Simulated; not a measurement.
AlAs under changes of volume

One of the cells (18.595 Å³/atom); the others are scaled copies at fixed shape and fractional positions:

```
As Al
1.0
     3.78490    0.00000    0.00000
    -1.89245    3.27782    0.00000
     0.00000    0.00000    5.99550
As Al
2 2
Direct
  0.33333 0.66667 0.25000
  0.66667 0.33333 0.75000
  0.00000 0.00000 0.00000
  0.00000 0.00000 0.50000
```

Measurements of this composition are mostly on another form, of space group No. 216.

```yaml
Program: an electronic-structure code
Functional: PBE
Potentials_or_basis: built-in PAW
Cutoff: "420 eV (not typed: the program's choice for these potentials)"
k_mesh: 8 × 8 × 5
Occupations: fermi-dirac, width 0.05 eV
Spin: no spin polarisation
```

| volume (Å³/atom) | energy over the lowest point (meV/atom) | pressure (GPa) |
| --- | --- | --- |
| 17.480 | 17.74 | 5.6 |
| 17.852 | 7.22 | 3.5 |
| 18.223 | 1.47 | 1.5 |
| 18.595 | 0.00 | -0.2 |
| 18.967 | 2.36 | -1.7 |
| 19.339 | ? | ? |
| 19.711 | 16.99 | -4.4 |

What does the run at 19.339 Å³/atom give?

Energy over the lowest point 8.15 meV/atom; pressure -3.1 GPa.

Worked out: A Birch-Murnaghan fit of order 3 (a polynomial in V^(-2/3)) to the other rows has its minimum at 18.55 Å³/atom with B0 = V·E''(V) = 83 GPa and B' = 4.5 at fixed shape and positions, which overstates the stiffness. It gives 8.14 meV/atom at 19.339 Å³/atom, against the run's 8.15, and -dE/dV = -3.2 GPa, against -3.1.

Energies are extrapolated to zero smearing.

Timing: 7 timed runs behind this (PBE single point; inputs of 4 atoms) took 4.9 to 8.1 s of wall time each (median 5.9 s), on 2 threads of Intel Xeon at 2.5 GHz (Skylake/Cascade Lake). Launch command: `dft run input.yaml --threads 2 --pin off --max-ram 5120MiB --backend cpu --events-out ev --progress --plain --runs-dir out`. The hosts were shared, and the program was a development build.
